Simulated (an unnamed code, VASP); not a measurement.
This is a calculation of CdO for the unnamed code.

input.yaml

```yaml
crystal:
  lattice:
    - [3.691846093, 0.0, 0.0]
    - [-1.8459230465, 3.1972325034, 0.0]
    - [0.0, 0.0, 5.8038776773]
  atoms:
    - { symbol: Cd, position: [0.3333333333, 0.6666666667, 0.99866152] }
    - { symbol: Cd, position: [0.6666666667, 0.3333333333, 0.49866152] }
    - { symbol: O, position: [0.3333333333, 0.6666666667, 0.38623848] }
    - { symbol: O, position: [0.6666666667, 0.3333333333, 0.88623848] }
hamiltonian:
  xc: pbe
  pseudopotentials: { kind: paw }
kpoints:
  mp_grid: { grid: [8, 8, 5] }
scf:
  occupations: { method: fermi_dirac, width: 0.05 }
output:
  forces: true
  stress: true
  eigenvalues: true
```

Potentials or basis: unnamed-code PAW.

Run with:

```console
$ dft run input.yaml --threads 1 --pin off --max-ram 3584MiB --backend cpu --events-out ev --progress --plain --runs-dir out
```

**Question.** Set up the same calculation for VASP 6.6.1. Potentials there: VASP PAW PBE potentials, release 64 (Cd, O).

**Answer.** As run (the cutoff follows the program's own potentials):

INCAR

```
PREC     = Accurate       # precision mode
ENCUT    = 520            # plane-wave cutoff, eV
EDIFF    = 1E-7           # SCF threshold, eV
ISMEAR   = -1             # smearing method
SIGMA    = 0.05           # smearing width, eV
LREAL    = F              # projectors in reciprocal space
LASPH    = T              # aspherical terms in the spheres
NELM     = 80             # most SCF steps
ALGO     = Normal         # electronic algorithm
ISIF     = 2              # what is computed and relaxed
LWAVE    = F              # write WAVECAR
LCHARG   = F              # write CHGCAR
GGA      = PE             # functional
NBANDS   = 26             # bands
```

The input KPOINTS:

```
regular mesh
0
Gamma
  8 8 5
```

Contents of POSCAR:

```
CdO
1.0
    3.6918460930      0.0000000000      0.0000000000
   -1.8459230465      3.1972325034      0.0000000000
    0.0000000000      0.0000000000      5.8038776773
Cd O
2 2
Direct
    0.3333333333      0.6666666667      0.9986615200
    0.6666666667      0.3333333333      0.4986615200
    0.3333333333      0.6666666667      0.3862384800
    0.6666666667      0.3333333333      0.8862384800
```

Potentials or basis: VASP PAW PBE potentials, release 64 (Cd, O).

Launch:

```bash
$ cat potpaw_PBE.64/Cd/POTCAR potpaw_PBE.64/O/POTCAR > POTCAR
$ mpirun -np 1 vasp_std > vasp.out
```

Both were run:

|  | VASP | unnamed code | unnamed code less VASP |
| --- | --- | --- | --- |
| gap on the k mesh at the Fermi level (eV) | none | none | - |
| pressure (GPa) | -0.2 | -1.2 | -1.03 |
| largest component of the traceless stress (GPa) | 0.10 | 0.15 | +0.045 |
| rms of the force components (eV/Å) | 0.003 | 0.005 | +0.0014 |

Atom by atom the forces differ by 0.001 eV/Å (rms over components). A gap of «none» marks a metal or a gap that the smearing closes. With one functional, cell and mesh, what is left measures potentials, basis and numerics. The two sets of potentials don't hold the same shells in valence.

Caveats: the pressure holds a Pulay correction of +0.4 GPa for the finite cutoff (unnamed code).

Time and hardware:

- unnamed code: 3.4 s of wall time on 1 thread of an Intel Xeon at 2.3 GHz, started by `dft run input.yaml --threads 1 --pin off --max-ram 3584MiB --backend cpu --events-out ev --progress --plain --runs-dir out`.

Each run was timed once on a shared host, so it is rough. A time includes anything else that the run computed. The unnamed code was a development build.
